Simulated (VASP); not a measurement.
# WS2 in VASP: further runs, part 2 of 2

VASP 6.6.1. Earlier steps stand in the parts before.

## 3. Band structure, PBE+D3(BJ)

This run uses another cell than the first one, of 60.88 Å³/atom, 0.983 times its volume.

INCAR

```
SYSTEM = WS2
ALGO     = Fast           ! electronic algorithm
DIPOL    = 0.5 0.5 0.500
EDIFF    = 1E-6           ! SCF threshold, eV
ENCUT    = 520            ! plane-wave cutoff, eV
GGA      = PE             ! functional
IDIPOL   = 3            
ISIF     = 2              ! what is computed and relaxed
ISMEAR   = 0              ! smearing method
IVDW     = 12             ! dispersion correction
KPAR     = 2            
LASPH    = .TRUE.         ! aspherical terms in the spheres
LCHARG   = .FALSE.        ! write CHGCAR
LDIPOL   = .TRUE.       
LMAXMIX  = 4              ! l up to which the mixer works
LREAL    = .FALSE.        ! projectors in reciprocal space
LVACPOTAV= .TRUE.       
LVHAR    = .TRUE.       
LWAVE    = .FALSE.        ! write WAVECAR
NBANDS   = 20             ! bands
NELM     = 80             ! most SCF steps
PREC     = Accurate       ! precision mode
SIGMA    = 0.03           ! smearing width, eV
```

KPOINTS

```
k-points
0
G
  12 12 1
  0 0 0
```

POSCAR

```
WS2                                     
1.0
    3.1595117185      0.0000000000      0.0000000000
   -1.5797558592      2.7362174078      0.0000000000
    0.0000000000      0.0000000000     21.1250000000
  S               W             
     2     1
Direct
     0.3333333300000021    0.6666666699999979    0.4253894794160686
     0.3333333300000021    0.6666666699999979    0.5746105205839314
     0.6666666699999979    0.3333333300000021    0.5000000000000000
```

KPOINTS_OPT

```
explicit points
67
Reciprocal
 0.0000000000  0.0000000000  0.0000000000 1
 0.0357142900  0.0000000000  0.0000000000 1
 0.0714285700  0.0000000000  0.0000000000 1
 0.1071428600  0.0000000000  0.0000000000 1
 0.1428571400  0.0000000000  0.0000000000 1
 0.1785714300  0.0000000000  0.0000000000 1
 0.2142857100  0.0000000000  0.0000000000 1
 0.2500000000  0.0000000000  0.0000000000 1
 0.2857142900  0.0000000000  0.0000000000 1
 0.3214285700  0.0000000000  0.0000000000 1
 0.3571428600  0.0000000000  0.0000000000 1
 0.3928571400  0.0000000000  0.0000000000 1
 0.4285714300  0.0000000000  0.0000000000 1
 0.4642857100  0.0000000000  0.0000000000 1
 0.5000000000  0.0000000000  0.0000000000 1
 0.4791666700  0.0416666700  0.0000000000 1
 0.4583333300  0.0833333300  0.0000000000 1
 0.4375000000  0.1250000000  0.0000000000 1
 0.4166666700  0.1666666700  0.0000000000 1
 0.3958333300  0.2083333300  0.0000000000 1
 0.3750000000  0.2500000000  0.0000000000 1
 0.3541666700  0.2916666700  0.0000000000 1
 0.3333333300  0.3333333300  0.0000000000 1
 0.3137254900  0.3137254900  0.0000000000 1
 0.2941176500  0.2941176500  0.0000000000 1
 0.2745098000  0.2745098000  0.0000000000 1
 0.2549019600  0.2549019600  0.0000000000 1
 0.2352941200  0.2352941200  0.0000000000 1
 0.2156862700  0.2156862700  0.0000000000 1
 0.1960784300  0.1960784300  0.0000000000 1
 0.1764705900  0.1764705900  0.0000000000 1
 0.1568627500  0.1568627500  0.0000000000 1
 0.1372549000  0.1372549000  0.0000000000 1
 0.1176470600  0.1176470600  0.0000000000 1
 0.0980392200  0.0980392200  0.0000000000 1
 0.0784313700  0.0784313700  0.0000000000 1
 0.0588235300  0.0588235300  0.0000000000 1
 0.0392156900  0.0392156900  0.0000000000 1
 0.0196078400  0.0196078400  0.0000000000 1
 0.0000000000  0.0000000000  0.0000000000 1
 0.0000000000  0.0000000000  0.0000000000 1
 0.0060733500 -0.0030366800  0.0000000000 1
-0.0060733500  0.0030366800  0.0000000000 1
 0.0177139500 -0.0088569700  0.0000000000 1
-0.0177139500  0.0088569700  0.0000000000 1
 0.0000000000  0.0052596800  0.0000000000 1
-0.0000000000 -0.0052596800  0.0000000000 1
 0.0000000000  0.0153407300  0.0000000000 1
-0.0000000000 -0.0153407300  0.0000000000 1
 0.5000000000  0.0000000000  0.0000000000 1
 0.5060733500 -0.0030366800  0.0000000000 1
 0.4939266500  0.0030366800  0.0000000000 1
 0.5177139500 -0.0088569700  0.0000000000 1
 0.4822860500  0.0088569700  0.0000000000 1
 0.5000000000  0.0052596800  0.0000000000 1
 0.5000000000 -0.0052596800  0.0000000000 1
 0.5000000000  0.0153407300  0.0000000000 1
 0.5000000000 -0.0153407300  0.0000000000 1
 0.3333333300  0.3333333300  0.0000000000 1
 0.3394066800  0.3302966500  0.0000000000 1
 0.3272599800  0.3363700100  0.0000000000 1
 0.3510472800  0.3244763600  0.0000000000 1
 0.3156193800  0.3421903000  0.0000000000 1
 0.3333333300  0.3385930100  0.0000000000 1
 0.3333333300  0.3280736500  0.0000000000 1
 0.3333333300  0.3486740600  0.0000000000 1
 0.3333333300  0.3179926000  0.0000000000 1
```

Potentials or basis: VASP PAW PBE potentials, release 64 (S, W_sv).

Run with:

```console
> cat potpaw_PBE.64/S/POTCAR potpaw_PBE.64/W_sv/POTCAR > POTCAR
> mpirun -np 2 vasp_std > vasp.out
```

OUTCAR:

```text
SYSTEM = WS2
   EDIFF = 1E-6
   ENCUT = 520
   GGA = PE
   ISIF = 2
   ISMEAR = 0
   IVDW = 12
   LASPH = .TRUE.
   LREAL = .FALSE.
   NELM = 80
   PREC = Accurate
 IVDW          = 12

 ion  position               nearest neighbor table
   1  0.333  0.667  0.425-   3 2.41   3 2.41   3 2.41
   2  0.333  0.667  0.575-   3 2.41   3 2.41   3 2.41
   3  0.667  0.333  0.500-   1 2.41   2 2.41   1 2.41   2 2.41   1 2.41   2 2.41

  LATTYP: Found a hexagonal cell.
 ALAT       =     3.1595117185
 C/A-ratio  =     6.6861597241

  Lattice vectors:

 A1 = (   3.1595117185,   0.0000000000,   0.0000000000)
 A2 = (  -1.5797558592,   2.7362174078,   0.0000000000)
 A3 = (   0.0000000000,   0.0000000000,  21.1250000000)

Analysis of symmetry for initial positions (statically):
=====================================================================
 Subroutine PRICEL returns:
 Original cell was already a primitive cell.

 Routine SETGRP: Setting up the symmetry group for a
 hexagonal supercell.

 Subroutine GETGRP returns: Found 12 space group operations
 (whereof 12 operations were pure point group operations)
 out of a pool of 24 trial point group operations.

The static configuration has the point symmetry D_3h.

Analysis of symmetry for dynamics (positions and initial velocities):
=====================================================================
 Subroutine PRICEL returns:
 Original cell was already a primitive cell.

 Routine SETGRP: Setting up the symmetry group for a
 hexagonal supercell.

 Subroutine GETGRP returns: Found 12 space group operations
 (whereof 12 operations were pure point group operations)
 out of a pool of 24 trial point group operations.

The dynamic configuration has the point symmetry D_3h.

 Subroutine INISYM returns: Found 12 space group operations
 (whereof 12 operations are pure point group operations),
 and found     1 'primitive' translations

----------------------------------------------------------------------------------------

                                     Primitive cell

  volume of cell :     182.6280

  direct lattice vectors                    reciprocal lattice vectors
     3.159511719  0.000000000  0.000000000     0.316504602  0.182734018  0.000000000
    -1.579755859  2.736217408  0.000000000     0.000000000  0.365468035  0.000000000
     0.000000000  0.000000000 21.125000000     0.000000000  0.000000000  0.047337278

  length of vectors
     3.159511719  3.159511715 21.125000000     0.365468035  0.365468035  0.047337278

  position of ions in fractional coordinates (direct lattice)
     0.333333330  0.666666670  0.425389479
     0.333333330  0.666666670  0.574610521
     0.666666670  0.333333330  0.500000000

  ion indices of the primitive-cell ions
   primitive index   ion index
                 1           1
                 2           2
                 3           3

----------------------------------------------------------------------------------------

 KPOINTS: k-points

Automatic generation of k-mesh.
 Grid dimensions read from file:
 generate k-points for:   12   12    1

 Generating k-lattice:

  Cartesian coordinates                     Fractional coordinates (reciprocal lattice)
     0.026375384  0.015227835  0.000000000     0.083333333  0.000000000  0.000000000
     0.000000000  0.030455670  0.000000000     0.000000000  0.083333333  0.000000000
     0.000000000  0.000000000  0.047337278     0.000000000  0.000000000  1.000000000

  Length of vectors
     0.030455670  0.030455670  0.047337278

  Shift w.r.t. Gamma in fractional coordinates (k-lattice)
     0.000000000  0.000000000  0.000000000

 Subroutine IBZKPT returns following result:
 ===========================================

 Found     19 irreducible k-points:

 Following reciprocal coordinates:
            Coordinates               Weight
  0.000000  0.000000  0.000000      1.000000
  0.083333  0.000000  0.000000      6.000000
  0.166667  0.000000  0.000000      6.000000
  0.250000  0.000000  0.000000      6.000000
  0.333333  0.000000  0.000000      6.000000
  0.416667  0.000000  0.000000      6.000000
[... 11 lines left out ...]
  0.333333  0.250000  0.000000     12.000000
  0.333333  0.333333  0.000000      2.000000
   k-points           NKPTS =     19   k-points in BZ     NKDIM =     19   number of bands    NBANDS=     20
   number of dos      NEDOS =    301   number of ions     NIONS =      3
   total plane-waves  NPLWV =  92160
   dimension x,y,z NGX =    24 NGY =   24 NGZ =  160
   dimension x,y,z NGXF=    48 NGYF=   48 NGZF=  320
   ions per type =               2   1
   NGX,Y,Z   is equivalent  to a cutoff of  12.63, 12.63, 12.59 a.u.
   NGXF,Y,Z  is equivalent  to a cutoff of  25.26, 25.26, 25.18 a.u.
 SYSTEM =  WS2
   PREC   = accura    normal or accurate (medium, high low for compatibility)
   ISTART =      0    job   : 0-new  1-cont  2-samecut
   ICHARG =      2    charge: 1-file 2-atom 10-const
   ISPIN  =      1    spin polarized calculation?
   LNONCOLLINEAR =      F non collinear calculations
   LSORBIT =      F    spin-orbit coupling
   LASPH  =      T    aspherical Exc in radial PAW
   ENCUT  =  520.0 eV  38.22 Ry    6.18 a.u.   5.87  5.87 39.28*2*pi/ulx,y,z
   NELM   =     80;   NELMIN=  2; NELMDL= -5     # of ELM steps
   EDIFF  = 0.1E-05   stopping-criterion for ELM
   LREAL  =      F    real-space projection
   EDIFFG = 0.1E-04   stopping-criterion for IOM
   NSW    =      0    number of steps for IOM
   IBRION =     -1    ionic relax: 0-MD 1-quasi-New 2-CG
   NFREE  =      0    steps in history (QN), initial steepest desc. (CG)
   ISIF   =      2    stress and relaxation
   ISYM   =      2    0-nonsym 1-usesym 2-fastsym
   POTIM  = 0.5000    time-step for ionic-motion
   TEBEG  =    0.0;   TEEND  =   0.0 temperature during run
   PSTRESS=    0.0 pullay stress
   NELECT =      26.0000    total number of electrons
   NUPDOWN=      -1.0000    fix difference up-down
   EMIN   =  10.00;   EMAX   =-10.00  energy-range for DOS
   EFERMI =   0.00;   METHOD = LEGACY
   ISMEAR =     0;   SIGMA  =   0.03  broadening in eV -4-tet -1-fermi 0-gaus
   EFERMI_NEDOS =   21; number of points for ismear=-14 and -15
   IALGO  =     68    algorithm
   IMIX   =      4    mixing-type and parameters
     AMIX     =   0.40;   BMIX     =  1.00
     AMIX_MAG =   1.60;   BMIX_MAG =  1.00
  volume/ion in A,a.u.               =      60.88       410.81
  Fermi-wavevector in a.u.,A,eV,Ry     =   0.854824  1.615384  9.942111  0.730725
  Thomas-Fermi vector in A             =   1.971480
   LORBIT       =      0    0 simple, 1 ext, 2 COOP (PROOUT), +10 PAW based schemes
   GGA     = PE    functional components
   LHFCALC =     F    Hartree Fock is set to
   AEXX    =    0.0000 exact exchange contribution
   IVDW    =    12    specifies the selected vdW correction
   LEPSILON=     F    determine dielectric tensor
   LRPA    =     F    only Hartree local field effects (RPA)
 non-spin polarized calculation
 RMM-DIIS sequential band-by-band and
 Gauss-broadening in eV      SIGMA  =   0.03
  energy-cutoff  :      520.00
  volume of cell :      182.63
 maximum number of plane-waves:      4952
 NGX is ok and might be reduce to    24
   NGX = 11   NGY = 11   NGZ = 79

 dipolmoment           0.000000      0.000000      0.000000 electrons x Angstroem

 number of electron      25.9999998 magnetization

 dipolmoment           0.000000      0.000000     -0.000000 electrons x Angstroem

 Free energy of the ion-electron system (eV)
  ---------------------------------------------------
  ext. energy  EPLUGINS =         0.00000000
  ---------------------------------------------------
  free energy    TOTEN  =       -23.66605587 eV

  energy without entropy =      -23.66605587  energy(sigma->0) =      -23.66605587

 E-fermi :  -1.8770     XC(G=0):  -3.7030

 val. band max:       -2.0106008217   @ k =   0.3333   0.3333   0.0000
 cond. band min:      -0.0871597580   @ k =   0.3333   0.3333   0.0000
 fundamental gap:      1.9234410637
 Fermi energy:        -1.8769875540

 k-point     1 :       0.0000    0.0000    0.0000
  band No.  band energies     occupation
      1     -76.0186      2.00000
      2     -40.2698      2.00000
      3     -40.0961      2.00000
      4     -40.0961      2.00000
      5     -16.8329      2.00000
      6     -15.2093      2.00000
[... 426 lines left out ...]
     19       5.1474      0.00000
     20       7.3256      0.00000

------------------------ aborting loop because EDIFF is reached ----------------------------------------

 Edisp (eV)   -0.93060

 E8    (eV) :    -0.4184

  FORCE on cell =-STRESS in cart. coord.  units (eV):
  Direction    XX          YY          ZZ          XY          YZ          ZX
  --------------------------------------------------------------------------------------
  -------------------------------------------------------------------------------------
  Total      -0.01510    -0.01510    -0.02857    -0.00000     0.00000     0.00000
  in kB      -0.13243    -0.13243    -0.25061    -0.00000     0.00000     0.00000
  external pressure =       -0.17 kB  Pullay stress =        0.00 kB

 VOLUME and BASIS-vectors are now :
 -----------------------------------------------------------------------------
  energy-cutoff  :      520.00
  volume of cell :      182.63
      direct lattice vectors                 reciprocal lattice vectors
     3.159511719  0.000000000  0.000000000     0.316504602  0.182734018  0.000000000
    -1.579755859  2.736217408  0.000000000     0.000000000  0.365468035  0.000000000
     0.000000000  0.000000000 21.125000000     0.000000000  0.000000000  0.047337278

 POSITION                                       TOTAL-FORCE (eV/Angst)
 -----------------------------------------------------------------------------------
     -0.00000      1.82414      8.98635        -0.000000      0.000000     -0.001361
     -0.00000      1.82414     12.13865        -0.000000      0.000000      0.001361
      1.57976      0.91207     10.56250         0.000000      0.000000      0.000000
 -----------------------------------------------------------------------------------
    total drift:                               -0.000001      0.000001     -0.000000

  FREE ENERGIE OF THE ION-ELECTRON SYSTEM (eV)
  ---------------------------------------------------
  free  energy   TOTEN  =       -24.5966592857 eV

  energy  without entropy=      -24.5966592857  energy(sigma->0) =      -24.59665929

 vacuum level on the upper side and lower side of the slab         3.643         3.643
```

It took 86 s on 2 MPI ranks of Intel Xeon 6975P-C (Granite Rapids), shared host; peak memory 0.35 GiB.

What came out:

| Item | Value |
| --- | --- |
| Free energy | -24.5967 eV |
| Band gap on the k mesh | 1.92 eV, direct |
| Band gap along the path | 1.92 eV, direct |
| Dispersion energy per atom | -0.310 eV |
| Ionisation potential of the upper face | 5.65 eV |

Caveat: spin-orbit coupling is left out, which moves the levels of the heavy elements.

## 4. Band structure, PBE+D3(BJ), spin-orbit coupling, no magnetisation

This run uses another cell than the first one, of 60.88 Å³/atom, 0.983 times its volume.

Changes to INCAR since step 3:

```diff
@@ -6,2 +6,3 @@
 GGA      = PE             ! functional
+GGA_COMPAT= .FALSE.      
 IDIPOL   = 3            
@@ -15,3 +16,5 @@
 LMAXMIX  = 4              ! l up to which the mixer works
+LORBIT   = 11             ! projections on sites
 LREAL    = .FALSE.        ! projectors in reciprocal space
+LSORBIT  = .TRUE.         ! spin-orbit coupling
 LVACPOTAV= .TRUE.       
@@ -19,3 +22,4 @@
 LWAVE    = .FALSE.        ! write WAVECAR
-NBANDS   = 20             ! bands
+MAGMOM   = 0 0 0 0 0 0 0 0 0 ! initial moments
+NBANDS   = 41             ! bands
 NELM     = 80             ! most SCF steps
```

KPOINTS is that of step 3.

POSCAR is that of step 3.

KPOINTS_OPT is that of step 3.

Run with:

```console
> cat potpaw_PBE.64/S/POTCAR potpaw_PBE.64/W_sv/POTCAR > POTCAR
> mpirun -np 2 vasp_ncl > vasp.out
```

It took 9.6 min on 2 MPI ranks of Intel Xeon 6975P-C (Granite Rapids), shared host; peak memory 0.9 GiB.

The run converged. Its results:

| Item | Value |
| --- | --- |
| Free energy | -25.3535 eV |
| Largest force | 0.026 eV/Å |
| Valence electrons inside the program's atomic spheres | S 3.72; W 12.04 |
| Dispersion energy per atom | -0.310 eV |
| Work function of the upper face | 5.16 eV |
| Work function of the lower face | 5.16 eV |

Forces on the atoms (eV/Å):
```
S    0.000  0.000 -0.026
S    0.000  0.000  0.026
W    0.000  0.000  0.000
```
